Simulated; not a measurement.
## How much do the gradients of CaB2H8 depend on the method?

Cell: a computed structure from the Materials Project (it need not be an observed phase) whose atoms were relaxed with PBE, the cell held.

```cif
data_structure
_symmetry_space_group_name_H-M 'P 1'
_symmetry_Int_Tables_number 1
_cell_length_a 5.8049
_cell_length_b 5.8049
_cell_length_c 7.7542
_cell_angle_alpha 107.947
_cell_angle_beta 107.947
_cell_angle_gamma 99.810
_cell_volume 226.09
loop_
_atom_site_label
_atom_site_type_symbol
_atom_site_fract_x
_atom_site_fract_y
_atom_site_fract_z
_atom_site_occupancy
Ca1 Ca 0.37443 0.62557 0.25000 1
Ca2 Ca 0.62557 0.37443 0.75000 1
B3 B 0.15941 0.40975 0.81876 1
B4 B 0.59025 0.84059 0.68124 1
B5 B 0.84059 0.59025 0.18124 1
B6 B 0.40975 0.15941 0.31876 1
H7 H 0.20916 0.23680 0.71326 1
H8 H 0.76320 0.79084 0.78674 1
H9 H 0.79084 0.76320 0.28674 1
H10 H 0.23680 0.20916 0.21326 1
H11 H 0.07574 0.32295 0.92097 1
H12 H 0.67705 0.92426 0.57903 1
H13 H 0.92426 0.67705 0.07903 1
H14 H 0.32295 0.07574 0.42097 1
H15 H 0.40239 0.65527 0.57902 1
H16 H 0.34473 0.59761 0.92098 1
H17 H 0.59761 0.34473 0.42098 1
H18 H 0.65527 0.40239 0.07902 1
H19 H 0.00518 0.47864 0.71364 1
H20 H 0.52136 0.99482 0.78636 1
H21 H 0.99482 0.52136 0.28636 1
H22 H 0.47864 0.00518 0.21364 1
```

Atoms are numbered from 1 in the order listed; like atoms form one site, named after its first atom.

First run. Computed with an electronic-structure code: DFT, PBE, plane waves and PAW, scalar-relativistic, 420 eV cutoff, Γ-centred 5×5×4 k-points, Fermi–Dirac smearing 0.02 eV.

| site | atom | V_zz (10²¹ V/m²) | η |
| --- | --- | --- | --- |
| Ca | 1 | -1.00 | 0.05 |
| B | 3 | -0.16 | 0.88 |
| H7 | 7 | 1.80 | 0.15 |
| H19 | 19 | 1.79 | 0.15 |
| H11 | 11 | 1.67 | 0.13 |
| H15 | 15 | 1.68 | 0.13 |

Second run. The same atoms and settings, except that the functional is r2SCAN and the cutoff is 500 eV.

Problem. What does the second run give?

Solution. 

| site | atom | V_zz | η | change of V_zz |
| --- | --- | --- | --- | --- |
| Ca | 1 | -1.05 | 0.02 | -0.05 |
| B | 3 | -0.15 | 0.89 | +0.01 |
| H7 | 7 | 1.80 | 0.15 | 0.00 |
| H19 | 19 | 1.79 | 0.15 | 0.00 |
| H11 | 11 | 1.67 | 0.14 | 0.00 |
| H15 | 15 | 1.67 | 0.14 | -0.01 |

The largest change of V_zz is on Ca, from -1.00 to -1.05. In per cent, |V_zz| changes by +4 on Ca, 0 on H (all sites that start above 0.5).

The lattice is static: at room temperature BH₄ may turn and average the couplings of its hydrogen.

Of two timed runs behind this (inputs of 22 atoms), the shorter took 32 s of wall time and the longer 83 s, on one thread of Intel Xeon Platinum 8488C (Sapphire Rapids). Launch command: `dft run input.yaml --threads 1 --pin off --max-ram 2560MiB --backend cpu --events-out ev --progress --plain --runs-dir out`. The hosts were shared, and the program was a development build.
